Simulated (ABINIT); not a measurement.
# TiNb (Cmmm) in ABINIT: single point with PBEsol

Aim: the single point of TiNb with PBEsol.

All numbers are computed with ABINIT 10.8.3 (patched build); they aren't measurements. Logs are shortened: lines on timing, memory, paths and dates and some standing lists are left out, and cuts for length are marked. The log counts tension as positive stress, the text compression.

## 1. The undisturbed crystal

It takes space group Cmmm (No. 65, orthorhombic). Conventional cell: a = 3.282 Å, b = 4.636 Å, c = 4.646 Å, α = 90.00°, β = 90.00°, γ = 90.00°. Nb (site symmetry mmm) has 4 Nb at 2.84 Å and 4 Ti at 2.84 Å as nearest neighbours. Around Ti (site symmetry mmm) lie 4 Ti at 2.84 Å and 4 Nb at 2.84 Å.

The cell comes from a database or a generator and needn't be the stable form of this composition.

## 2. Single point, PBEsol (atoms moved at random, drawn with an rms of 0.05 Å)

run.abi reads:

```
# Pseudopotentials
pp_dirpath "./"
pseudos "Nb.upf, Ti.upf"

# Structure
acell 2.8401109569 2.8401109569 4.64594597 Angstrom
rprim
     0.5777958872    -0.8161812990     0.0000000000
     0.5777958872     0.8161812990     0.0000000000
     0.0000000000     0.0000000000     1.0000000000
ntypat 2
znucl 41 22
natom 2
typat 1 2
xred
     0.0114660000    -0.0012460000    -0.0036530000
     0.5163980000     0.5048320000     0.4971960000
chkprim 0
chksymtnons 0
tolsym 1.0e-6

# Plane-wave basis
ecut 1142.878222 eV

# k points
kptopt 1
ngkpt 10 10 6
nshiftk 1
shiftk 0.0 0.0 0.0

# Exchange and correlation
ixc -116133

# Bands and occupations
nband 17
occopt 3
tsmear 0.00183747

# SCF cycle
nstep 100
tolvrs 1.0e-10

# Output
iomode 3
prtwf 0
prtden 0
prteig 0
prtebands 0
```

Potentials or basis: PseudoDojo NC SR PBEsol v0.4.1 standard.

On the command line:

```sh
$ abinit run.abi > log 2>&1
```

run.abo:

```text
.Version 10.8.3 of ABINIT
 Symmetries : space group P1 (#  1); Bravais aP (primitive triclinic)
================================================================================
 Values of the parameters that define the memory need of the present run
     intxc =       0    ionmov =       0      iscf =       7    lmnmax =       6
     lnmax =       6     mgfft =      54  mpssoang =       3    mqgrid =    3001
     natom =       2  nloc_mem =       1    nspden =       1   nspinor =       1
    nsppol =       1      nsym =       1    n1xccc =    2501    ntypat =       2
    occopt =       3   xclevel =       2
       mpw =        3122          nfft =       55296          nkpt =         304
================================================================================
================================================================================

--------------------------------------------------------------------------------
------------- Echo of variables that govern the present computation ------------
--------------------------------------------------------------------------------
 -outvars: echo values of preprocessed input variables --------
            acell      5.3670318757E+00  5.3670318757E+00  8.7795654791E+00 Bohr
              amu      9.29063800E+01  4.78800000E+01
          chkprim           0
      chksymtnons           0
             ecut      4.20000000E+01 Hartree
                       outvar_i_n : Printing only first  50 k-points.
              ixc     -116133
                       outvar_i_n : Printing only first  50 k-points.
         kptrlatt       10    0    0      0   10    0      0    0    6
          kptrlen      5.26773929E+01
            natom           2
            nband          17
            ngfft          32      32      54
             nkpt         304
            nstep         100
             nsym           1
           ntypat           2
                       prtocc : prtvol=0, do not print more k-points.
           occopt           3
           prtden           0
        prtebands           0
           prteig           0
            prtwf           0
            rprim      5.7779588720E-01 -8.1618129900E-01  0.0000000000E+00
                       5.7779588720E-01  8.1618129900E-01  0.0000000000E+00
                       0.0000000000E+00  0.0000000000E+00  1.0000000000E+00
          spgroup           1
           tolsym      1.00000000E-06
           tolvrs      1.00000000E-10
           tsmear      1.83747000E-03 Hartree
            typat      1  2
                       outvars : Printing only first  50 k-points.
           xangst      1.6771065276E-02 -2.9466993762E-02 -1.6971640628E-02
                       1.6758429541E+00 -2.6810513676E-02  2.3099457525E+00
            xcart      3.1692720210E-02 -5.5684547964E-02 -3.2071752695E-02
                       3.1668842134E+00 -5.0664528142E-02  4.3651648379E+00
             xred      1.1466000000E-02 -1.2460000000E-03 -3.6530000000E-03
                       5.1639800000E-01  5.0483200000E-01  4.9719600000E-01
            znucl       41.00000   22.00000

================================================================================

 chkinp: Checking input parameters for consistency.

================================================================================
== DATASET  1 ==================================================================

--- !DatasetInfo
iteration_state: {dtset: 1, }
dimensions: {natom: 2, nkpt: 304, mband: 17, nsppol: 1, nspinor: 1, nspden: 1, mpw: 3122, }
cutoff_energies: {ecut:  42.0, pawecutdg:  -1.0, }
electrons: {nelect:   2.50000000E+01, charge:   0.00000000E+00, occopt:   3.00000000E+00, tsmear:   1.83747000E-03, }
meta: {optdriver: 0, ionmov: 0, optcell: 0, iscf: 7, paral_kgb: 0, }
...

 Real(R)+Recip(G) space primitive vectors, cartesian coordinates (Bohr,Bohr^-1):
 R(1)=  3.1010489 -4.3804710  0.0000000  G(1)=  0.1612358 -0.1141430  0.0000000
 R(2)=  3.1010489  4.3804710  0.0000000  G(2)=  0.1612358  0.1141430  0.0000000
 R(3)=  0.0000000  0.0000000  8.7795655  G(3)=  0.0000000  0.0000000  0.1139009
 Unit cell volume ucvol=  2.3852420E+02 bohr^3
 Angles (23,13,12)=  9.00000000E+01  9.00000000E+01  1.09408668E+02 degrees

 getcut: wavevector=  0.0000  0.0000  0.0000  ngfft=  32  32  54
         ecut(hartree)=     42.000   => boxcut(ratio)=   2.04419

--- Pseudopotential description ------------------------------------------------
- pspini: atom type   1  psp file is ./Nb.upf
12 -116133 2 -1 1660                          pspcod,pspxc,lmax,lloc,mmax
     nproj     2     2     2

- pspini: atom type   2  psp file is ./Ti.upf
12 -116133 2 -1 1586                          pspcod,pspxc,lmax,lloc,mmax
     nproj     2     2     2

   7.60918525E+02                                ecore*ucvol(ha*bohr**3)
--------------------------------------------------------------------------------

================================================================================

--- !BeginCycle
iteration_state: {dtset: 1, }
solver: {iscf: 7, nstep: 100, nline: 4, wfoptalg: 0, }
tolerances: {tolvrs: 1.00E-10, }
...

     iter   Etot(hartree)      deltaE(h)  residm     vres2
 ETOT  1  -121.38183171100    -1.214E+02 1.881E-01 9.337E+02
 ETOT  2  -121.14021963025     2.416E-01 1.183E-01 4.264E+03
 ETOT  3  -121.34811706851    -2.079E-01 1.612E-01 1.682E+03
 ETOT  4  -121.54908487423    -2.010E-01 1.197E-02 2.677E+00
 ETOT  5  -121.54977475493    -6.899E-04 9.544E-03 3.719E-01
 ETOT  6  -121.54983090842    -5.615E-05 7.364E-03 5.560E-02
 ETOT  7  -121.54983914211    -8.234E-06 6.355E-03 2.682E-03
 ETOT  8  -121.54983986085    -7.187E-07 5.018E-03 3.027E-04
 ETOT  9  -121.54983997778    -1.169E-07 1.172E-02 4.705E-05
 ETOT 10  -121.54983999805    -2.028E-08 3.588E-03 3.629E-07
 ETOT 11  -121.54984000139    -3.335E-09 3.494E-03 2.917E-08
 ETOT 12  -121.54984000209    -7.043E-10 2.224E-03 5.889E-09
 ETOT 13  -121.54984000225    -1.539E-10 3.286E-03 7.266E-10
 ETOT 14  -121.54984000228    -3.293E-11 1.415E-03 2.520E-10
 ETOT 15  -121.54984000229    -8.427E-12 1.826E-03 2.009E-11

 At SCF step   15       vres2   =  2.01E-11 < tolvrs=  1.00E-10 =>converged.

 Cartesian components of stress tensor (hartree/bohr^3)
  sigma(1 1)=  2.13779027E-04  sigma(3 2)= -2.23113015E-09
  sigma(2 2)=  1.88586607E-04  sigma(3 1)= -1.11565190E-07
  sigma(3 3)=  1.82265512E-04  sigma(2 1)=  1.93990252E-08

--- !ResultsGS
iteration_state: {dtset: 1, }
comment   : Summary of ground state results
lattice_vectors:
- [  3.1010489,  -4.3804710,   0.0000000, ]
- [  3.1010489,   4.3804710,   0.0000000, ]
- [  0.0000000,   0.0000000,   8.7795655, ]
lattice_lengths: [   5.36703,    5.36703,    8.77957, ]
lattice_angles: [ 90.000,  90.000, 109.409, ] # degrees, (23, 13, 12)
lattice_volume:   2.3852420E+02
convergence: {deltae: -8.427E-12, res2:  2.009E-11, residm:  1.826E-03, diffor: null, }
etotal    :  -1.21549840E+02
entropy   :   0.00000000E+00
fermie    :   4.42076948E-01
cartesian_stress_tensor: # hartree/bohr^3
- [  2.13779027E-04,   1.93990252E-08,  -1.11565190E-07, ]
- [  1.93990252E-08,   1.88586607E-04,  -2.23113015E-09, ]
- [ -1.11565190E-07,  -2.23113015E-09,   1.82265512E-04, ]
pressure_GPa:  -5.7335E+00
xred      :
- [  1.1466E-02,  -1.2460E-03,  -3.6530E-03, Nb]
- [  5.1640E-01,   5.0483E-01,   4.9720E-01, Ti]
cartesian_forces: # hartree/bohr
- [  1.10947958E-03,   1.61484736E-05,   1.66010393E-04, ]
- [ -1.10947958E-03,  -1.61484736E-05,  -1.66010393E-04, ]
force_length_stats: {min:   1.12194704E-03, max:   1.12194704E-03, mean:   1.12194704E-03, }
...

 Integrated electronic density in atomic spheres:
 ------------------------------------------------
 Atom  Sphere_radius  Integrated_density
    1        2.00000          9.45040363
    2        2.00000          9.51432104
================================================================================

 ----iterations are completed or convergence reached----

 Mean square residual over all n,k,spin=   11.250E-06; max=  18.257E-04
 reduced coordinates (array xred) for    2 atoms
       0.011466000000     -0.001246000000     -0.003653000000
       0.516398000000      0.504832000000      0.497196000000
 rms dE/dt=  2.9331E-03; max dE/dt=  3.5114E-03; dE/dt below (all hartree)
    1      -0.003369868574     -0.003511172273     -0.001457741487
    2       0.003369756560      0.003511404544      0.001457256740

 cartesian coordinates (angstrom) at end:
    1      0.01677106527550    -0.02946699376176    -0.01697164062841
    2      1.67584295413925    -0.02681051367594     2.30994575250012

 cartesian forces (hartree/bohr) at end:
    1      0.00110947958246     0.00001614847356     0.00016601039274
    2     -0.00110947958246    -0.00001614847356    -0.00016601039274
 frms,max,avg= 6.4775643E-04 1.1094796E-03  -9.695E-09 -1.965E-08  2.761E-08 h/b

 cartesian forces (eV/Angstrom) at end:
    1      0.05705173399166     0.00083038789782     0.00853659762328
    2     -0.05705173399166    -0.00083038789782    -0.00853659762328
 frms,max,avg= 3.3308975E-02 5.7051734E-02  -4.985E-07 -1.010E-06  1.420E-06 e/A
 length scales=  5.367031875731  5.367031875731  8.779565479065 bohr
              =  2.840110956900  2.840110956900  4.645945970000 angstroms
 Fermi (or HOMO) energy (hartree) =   0.44208   Average Vxc (hartree)=  -0.45554
 Eigenvalues (hartree) for nkpt= 304  k points:
 kpt#   1, nband= 17, wtk=  0.00167, kpt=  0.0000  0.0000  0.0000 (reduced coord)
  -1.62499   -1.54704   -0.75918   -0.74901   -0.74562   -0.66708   -0.65152   -0.64377
   0.22335    0.32515    0.39877    0.46885    0.46917    0.46960    0.50386    0.54219
   0.54463
      occupation numbers for kpt#   1
   2.00000    2.00000    2.00000    2.00000    2.00000    2.00000    2.00000    2.00000
   2.00000    2.00000    2.00000    0.00000    0.00000    0.00000    0.00000    0.00000
   0.00000
 prteigrs : prtvol=0 or 1, do not print more k-points.

--- !EnergyTerms
iteration_state     : {dtset: 1, }
comment             : Components of total free energy in Hartree
kinetic             :  4.16056543193807E+01
hartree             :  1.94991320139790E+01
xc                  : -2.16217403277040E+01
Ewald energy        : -9.17481009614373E+01
psp_core            :  3.19011033796310E+00
local_psp           : -8.07003172852384E+01
non_local_psp       :  8.22651137368786E+00
internal            : -1.21548750529369E+02
'-kT*entropy'       : -1.08947291878392E-03
total_energy        : -1.21549840002288E+02
total_energy_eV     : -3.30753964443945E+03
band_energy         : -1.14179297284076E+01
...

 Cartesian components of stress tensor (hartree/bohr^3)
  sigma(1 1)=  2.13779027E-04  sigma(3 2)= -2.23113015E-09
  sigma(2 2)=  1.88586607E-04  sigma(3 1)= -1.11565190E-07
  sigma(3 3)=  1.82265512E-04  sigma(2 1)=  1.93990252E-08

-Cartesian components of stress tensor (GPa)         [Pressure= -5.7335E+00 GPa]
- sigma(1 1)=  6.28959611E+00  sigma(3 2)= -6.56421152E-05
- sigma(2 2)=  5.54840954E+00  sigma(3 1)= -3.28236121E-03
- sigma(3 3)=  5.36243649E+00  sigma(2 1)=  5.70739025E-04

== END DATASET(S) ==============================================================
================================================================================

 -outvars: echo values of variables after computation  --------
            acell      5.3670318757E+00  5.3670318757E+00  8.7795654791E+00 Bohr
           etotal     -1.2154984000E+02
            fcart      1.1094795825E-03  1.6148473564E-05  1.6601039274E-04
                      -1.1094795825E-03 -1.6148473564E-05 -1.6601039274E-04
            rprim      5.7779588720E-01 -8.1618129900E-01  0.0000000000E+00
                       5.7779588720E-01  8.1618129900E-01  0.0000000000E+00
                       0.0000000000E+00  0.0000000000E+00  1.0000000000E+00
           strten      2.1377902674E-04  1.8858660701E-04  1.8226551164E-04
                      -2.2311301453E-09 -1.1156518976E-07  1.9399025168E-08
           xangst      1.6771065276E-02 -2.9466993762E-02 -1.6971640628E-02
                       1.6758429541E+00 -2.6810513676E-02  2.3099457525E+00
             xred      1.1466000000E-02 -1.2460000000E-03 -3.6530000000E-03
                       5.1639800000E-01  5.0483200000E-01  4.9719600000E-01
 Calculation completed.
```

Run time: 8.2 min. Hardware: 1 thread of Arm Neoverse V2, shared host; peak memory 0.31 GiB.

What came out:

- Free energy: -3307.5396 eV
- Pressure: -5.7 GPa
- Largest force: 0.058 eV/Å
- Band gap on the k mesh: none (metal or under the smearing width)
- Valence electrons inside the program's atomic spheres: Nb 9.45; Ti 9.51

Forces on the atoms (eV/Å):
```
Nb   0.057  0.001  0.009
Ti  -0.057 -0.001 -0.009
```

Stress tensor (GPa, compression positive):
```
-6.29  0.00  0.00
 0.00 -5.55  0.00
 0.00  0.00 -5.36
```
